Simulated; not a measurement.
# CdTe (zincblende): zero-pressure volume and bulk modulus with BLYP, part 1 of 2

What volume and stiffness does BLYP give for CdTe (zincblende)?

Computed with an electronic-structure code (DFT BLYP, scalar-relativistic, plane waves, PAW, unless a step's input says otherwise).

**Experimental background.**

**Q: What is the structure, and how large is the cell?**

A: The phase is cubic zinc blende, space group $F\bar{4}3m$, and the compiled cell edge at room temperature is $a = 6.4805 \pm 0.0004$ Å [1]. A static, zero-kelvin cell should be smaller by several thousandths of an ångström, because thermal expansion and zero-point motion both enlarge the measured one; that is well beyond the quoted uncertainty. In a nanocrystalline quantum-dot film on ZMO/CdS, annealed at low temperature, electron microscopy gives a (111) spacing of about $0.369$ nm [13]. This is a little over 1% below the spacing implied by the bulk cell, and is a doubtful guide to the ideal crystal.

**Q: What are the band gap and the nearby optical energies?**

A: The compiled gap is $1.606$ eV at 2 K [3], and the free-exciton binding energy is $10$ meV [6]. An exciton line therefore lies below the gap by that amount. Spin-orbit splitting raises the valence-band top, so a calculation without it should give a gap larger by about $0.3$ eV, other things being equal. Zero-point motion lowers the measured gap further. The $E_1$ transition is put at $3.44$ eV at 77 K and $3.28$ eV at room temperature [5], a fall of $0.16$ eV on warming.

**Q: What are the zone-centre phonons and the dielectric constants?**

A: Compiled room-temperature Raman values are $140$ cm$^{-1}$ for the TO mode and $169$ cm$^{-1}$ for the LO mode [2]. A second compilation has $140$ and $170$ cm$^{-1}$ [5], and infrared reflectivity also gives $140$ cm$^{-1}$ for TO [10]. The static relative permittivity is $10.2$ [4] and the high-frequency constant $7.2$ [7], both at room temperature. With the TO and LO frequencies above, they satisfy the Lyddane–Sachs–Teller relation to within a few per cent. Like the other figures from reference works, these suit a general comparison better than a fine test.

**Q: How stiff is the crystal, and how do its bands respond to shear?**

A: The compiled elastic constants are $C_{11} = 53.3$, $C_{12} = 36.5$ and $C_{44} = 20.4$ GPa [9]. The first two imply a bulk modulus of about $42$ GPa, as also tabulated [8]. For the valence-band shear deformation potential $b$, one paper quotes two earlier experimental results, $-1.05 \pm 0.01$ eV and $1.24$ eV, the second printed without a minus sign [12]. Their magnitudes differ by roughly $0.2$ eV. The same paper describes its own result as close to the first [12].

**Q: What happens under pressure?**

A: In a Bridgman-grown n-type single crystal compressed at room temperature, resistivity, carrier density and mobility change abruptly at about $4$ GPa [11]. The authors assign this to the transition to the rock-salt phase and find it in agreement with X-ray diffraction [11]. An onset seen on compression can lie above the equilibrium pressure that calculated enthalpies give.

Sources

[1] a printed reference work, on crystal structures and unit cells of minerals
[2] a printed reference work, on zone-centre phonons in semiconductors and insulators
[3] a printed reference work, on properties of compound semiconductors and elemental semiconductors
[4] a printed reference work, on semiconductor lattice properties for microwave transistors
[5] a printed reference work, on Raman scattering in narrow gap semiconductors
[6] a printed reference work, on luminescence-related properties of II-VI compound semiconductors
[7] a printed reference work, on mercury cadmium telluride alloy properties for infrared detectors
[8] a printed reference work, on semiconductor families for infrared photodetectors
[9] a printed reference work, on elastic constants of cubic semiconductor crystals
[10] a printed reference work, on infrared lattice optical properties of polar semiconductors
[11] "Hall-effect and resistivity measurements in CdTe and ZnTe at high pressure: Electronic structure of impurities in the zincblende phase and the semi-metallic or metallic character of the high-pressure phases" (2010, arXiv:1009.4304)
[12] "Angle-resolved optically detected magnetic resonance as a tool for strain determination in nanostructures" (2021, arXiv:2106.06451)
[13] "Study on the Aqueous CdTe Quantum Dots Solar Device Deposited by Blade Coating on Magnesium Zinc Oxide Window Layer" (2022, doi:10.3390/nano12091523)

Compared below:

From “Electronic structure, structural and optical properties of thermally evaporated CdTe thin films”, 2006, arxiv:cond-mat/0608141, for a bulk crystal of CdTe: lattice constant a 6.486 Å.

From “Multiscale insight into the Cd1-xZnxTe vibrational-mechanical properties -- High-pressure experiments and ab initio calculations”, 2023, arxiv:2306.14539, for a powder of CdTe: bulk modulus 42 ± 2 GPa.

The runs below are set against these values where they give the same quantity.

**1. The starting structure**

Symmetry: F-43m, No. 216, cubic system. Conventional cell: a = 6.410 Å, b = 6.410 Å, c = 6.410 Å, α = 90.00°, β = 90.00°, γ = 90.00°. Around Cd (site symmetry -43m) lie 4 Te at 2.78 Å. Te (site symmetry -43m) has 4 Cd at 2.78 Å in its first shell of neighbours.

Coordinates:

```xyz
2
Lattice="0.0000 3.2050 3.2050 3.2050 0.0000 3.2050 3.2050 3.2050 0.0000" Properties=species:S:1:pos:R:3 pbc="T T T"
Cd    0.0000    0.0000    0.0000
Te    1.6025    1.6025    1.6025
```

An earlier run on this cell at PBE gave 4.26 GPa at 32.922 Å³/atom (6×6×6 mesh), gap on the mesh 0.87 eV. The cell is compressed at this level.

**2. At the given cell**

Input file input.yaml:

```yaml
crystal:
  lattice:
    - [0.0, 3.2049986979, 3.2049986979]
    - [3.2049986979, 0.0, 3.2049986979]
    - [3.2049986979, 3.2049986979, 0.0]
  atoms:
    - { symbol: Cd, position: [0.0, 0.0, 0.0] }
    - { symbol: Te, position: [0.25, 0.25, 0.25] }
basis:
  ecutwfc: 420
  ecutrho_ratio: 4
kpoints:
  mp_grid: { grid: [6, 6, 6] }
hamiltonian:
  xc: blyp
scf:
  occupations: { method: gaussian, width: 0.05 }
output:
  forces: true
  stress: true
  eigenvalues: true
```

The run is started by

```bash
> dft run input.yaml --threads 4 --pin off --max-ram 8192MiB --backend cpu --events-out ev --progress --plain --runs-dir out
```

Standard output, shortened:

```text
Warning: RAYON_NUM_THREADS=4 ignored (pool sized by the plan → 4); use --threads N
[...]
Pseudopotentials: kind: paw
Pseudopotential: Cd, paw, valence charge 20, recommended cutoff 420 eV (normal), Cd.paw
Pseudopotential: Te, paw, valence charge 16, recommended cutoff 420 eV (normal), Te.paw
Functional definition: BLYP
[...]
Crystal: 2 atoms, lattice volume = 65.844 Å³
Basis set: ecut = 420 eV, 1243 PW (Γ), exchange–correlation on 64×64×64 points (8 copies of the dense FFT grid, shifted against one another)
Bands: 22, of which v1, the nominal top of the filled ones, is band 18 counted from 1 (17 counted from 0)
Symmetry: 24 space group operations
Space group: F-43m (ITA 216), of the structure as read, at distance tolerance 4.0e-5 Å
k-points: 16 of 216 (time reversal used)
[...]
SCF iter   1: F=—  HF=-15268.154694 eV  |F-HF|=—  |Δ(HF+E_count)|=         —  Δρ=3.47e-3  dr2=3.76e-3  ethr=1.77e-3  ⟨swp⟩=6.1  Hψ=1676  notcnv=0
[...]
SCF iter   6: F=-15268.154331 eV  HF=-15268.154331 eV  |F-HF|=6.51e-9  |Δ(HF+E_count)|=   2.53e-7  Δρ=7.08e-6  dr2=1.80e-8  ethr=2.78e-10  ⟨swp⟩=4.2  Hψ=1726  notcnv=0
[...]
SCF converged after 6 iterations
Free energy (F): -15268.154331 eV
[...]
E sigma→0 (E₀):  -15268.154331 eV
Fermi energy:    8.720951 eV
[...]
--- Forces (eV/Å), atoms counted from 1 ---
  atom   1  Cd     0.00000000    -0.00000000    -0.00000000
  atom   2  Te    -0.00000000     0.00000000     0.00000000
[...]
--- Stress (GPa, compression-positive) ---
        6.933273       0.000000       0.000000
        0.000000       6.933273       0.000000
       -0.000000       0.000000       6.933273
  P = ⅓ Tr σ = 6.9333 GPa (69.333 kbar)
--- Band table (eV; the first three rows and the last of 16) ---
  k-point 0: bands = ["-93.9237", "-54.9749", "-54.9749", "-54.9749", "-27.6932", "-27.6932", "-27.6932", "-27.6828", "-27.6828", "-3.0809", "-0.1239", "-0.1239", "-0.1239", "0.1559", "0.1559", "8.3293", "8.3293", "8.3293", "9.1091", "12.9601", "12.9601", "12.9601"]
[...]
```

Run time: 0.91 s. Hardware: 4 threads of Arm Neoverse V1, shared host; peak memory 0.35 GiB.

Read off: volume 32.922 Å³/atom, pressure 6.93 GPa, mesh gap 0.78 eV.

**3. Stepping to 34.444 Å³/atom**

Edit input.yaml of step 2 so:

```diff
@@ -2,5 +2,5 @@
   lattice:
-    - [0.0, 3.2049986979, 3.2049986979]
-    - [3.2049986979, 0.0, 3.2049986979]
-    - [3.2049986979, 3.2049986979, 0.0]
+    - [0.0, 3.2536371309, 3.2536371309]
+    - [3.2536371309, 0.0, 3.2536371309]
+    - [3.2536371309, 3.2536371309, 0.0]
   atoms:
```

The run is started by

```bash
> dft run input.yaml --threads 4 --pin off --max-ram 8192MiB --backend cpu --events-out ev --progress --plain --runs-dir out
```

Standard output, shortened:

```text
Warning: RAYON_NUM_THREADS=4 ignored (pool sized by the plan → 4); use --threads N
[...]
[... 4 set-up lines as earlier in the session ...]
[...]
Crystal: 2 atoms, lattice volume = 68.887 Å³
Basis set: ecut = 420 eV, 1363 PW (Γ), exchange–correlation on 64×64×64 points (8 copies of the dense FFT grid, shifted against one another)
Bands: 22, of which v1, the nominal top of the filled ones, is band 18 counted from 1 (17 counted from 0)
[... 1 set-up line as earlier in the session ...]
Space group: F-43m (ITA 216), of the structure as read, at distance tolerance 4.1e-5 Å
k-points: 16 of 216 (time reversal used)
[...]
SCF iter   1: F=—  HF=-15268.262018 eV  |F-HF|=—  |Δ(HF+E_count)|=         —  Δρ=3.43e-3  dr2=3.67e-3  ethr=1.77e-3  ⟨swp⟩=6.1  Hψ=1673  notcnv=0
[...]
SCF iter   6: F=-15268.261750 eV  HF=-15268.261750 eV  |F-HF|=2.72e-9  |Δ(HF+E_count)|=   4.34e-7  Δρ=6.79e-6  dr2=1.71e-8  ethr=2.78e-10  ⟨swp⟩=3.4  Hψ=1588  notcnv=0
[...]
SCF converged after 6 iterations
Free energy (F): -15268.261750 eV
[...]
E sigma→0 (E₀):  -15268.261750 eV
Fermi energy:    7.993887 eV
[...]
--- Forces (eV/Å), atoms counted from 1 ---
  atom   1  Cd     0.00000000    -0.00000000    -0.00000000
  atom   2  Te    -0.00000000     0.00000000    -0.00000000
[...]
--- Stress (GPa, compression-positive) ---
        4.472108       0.000000      -0.000000
        0.000000       4.472108       0.000000
       -0.000000       0.000000       4.472108
  P = ⅓ Tr σ = 4.4721 GPa (44.721 kbar)
--- Band table (eV; the first three rows and the last of 16) ---
  k-point 0: bands = ["-94.4650", "-55.5151", "-55.5151", "-55.5151", "-28.2455", "-28.2455", "-28.2455", "-28.2368", "-28.2368", "-3.4762", "-0.6192", "-0.6192", "-0.6192", "-0.3730", "-0.3730", "7.6745", "7.6745", "7.6745", "8.3090", "12.3304", "12.3304", "12.3304"]
[...]
```

Wall time 0.95 s (4 threads of Arm Neoverse V1, shared host); peak memory 0.35 GiB.

Result: volume 34.444 Å³/atom, pressure 4.47 GPa, mesh gap 0.63 eV.

**4. Stepping to 38.577 Å³/atom**

Edit input.yaml of step 3 so:

```diff
@@ -2,5 +2,5 @@
   lattice:
-    - [0.0, 3.2536371309, 3.2536371309]
-    - [3.2536371309, 0.0, 3.2536371309]
-    - [3.2536371309, 3.2536371309, 0.0]
+    - [0.0, 3.3788983224, 3.3788983224]
+    - [3.3788983224, 0.0, 3.3788983224]
+    - [3.3788983224, 3.3788983224, 0.0]
   atoms:
```

The run is started by

```bash
> dft run input.yaml --threads 4 --pin off --max-ram 8192MiB --backend cpu --events-out ev --progress --plain --runs-dir out
```

Standard output, shortened:

```text
Warning: RAYON_NUM_THREADS=4 ignored (pool sized by the plan → 4); use --threads N
[...]
[... 4 set-up lines as earlier in the session ...]
[...]
Crystal: 2 atoms, lattice volume = 77.153 Å³
Basis set: ecut = 420 eV, 1459 PW (Γ), exchange–correlation on 64×64×64 points (8 copies of the dense FFT grid, shifted against one another)
Bands: 22, of which v1, the nominal top of the filled ones, is band 18 counted from 1 (17 counted from 0)
[... 1 set-up line as earlier in the session ...]
Space group: F-43m (ITA 216), of the structure as read, at distance tolerance 4.3e-5 Å
k-points: 16 of 216 (time reversal used)
[...]
SCF iter   1: F=—  HF=-15268.367594 eV  |F-HF|=—  |Δ(HF+E_count)|=         —  Δρ=3.42e-3  dr2=4.31e-3  ethr=1.77e-3  ⟨swp⟩=6.2  Hψ=1672  notcnv=0
[...]
SCF iter   6: F=-15268.367107 eV  HF=-15268.367107 eV  |F-HF|=3.39e-9  |Δ(HF+E_count)|=   1.47e-7  Δρ=3.48e-6  dr2=4.09e-9  ethr=2.78e-10  ⟨swp⟩=6.2  Hψ=1525  notcnv=0
[...]
SCF converged after 6 iterations
Free energy (F): -15268.367107 eV
[...]
E sigma→0 (E₀):  -15268.367106 eV
Entropy (-TS):   -0.000000 eV (-0.000 meV/atom)
Fermi energy:    6.327633 eV
[...]
--- Forces (eV/Å), atoms counted from 1 ---
  atom   1  Cd     0.00000000    -0.00000000     0.00000000
  atom   2  Te    -0.00000000     0.00000000     0.00000000
[...]
--- Stress (GPa, compression-positive) ---
        0.067737      -0.000000      -0.000000
       -0.000000       0.067737       0.000000
       -0.000000       0.000000       0.067737
  P = ⅓ Tr σ = 0.0677 GPa (0.677 kbar)
--- Band table (eV; the first three rows and the last of 16) ---
  k-point 0: bands = ["-95.7484", "-56.7963", "-56.7963", "-56.7963", "-29.5348", "-29.5348", "-29.5348", "-29.5296", "-29.5296", "-4.4141", "-1.8051", "-1.8051", "-1.8051", "-1.6297", "-1.6297", "6.1786", "6.1786", "6.1786", "6.4676", "10.8663", "10.8663", "10.8663"]
[...]
```

Wall time 0.97 s (4 threads of Arm Neoverse V1, shared host); peak memory 0.36 GiB.

This gives: volume 38.577 Å³/atom, pressure 0.07 GPa, mesh gap 0.29 eV.

(Continued in part 2 of 2.)
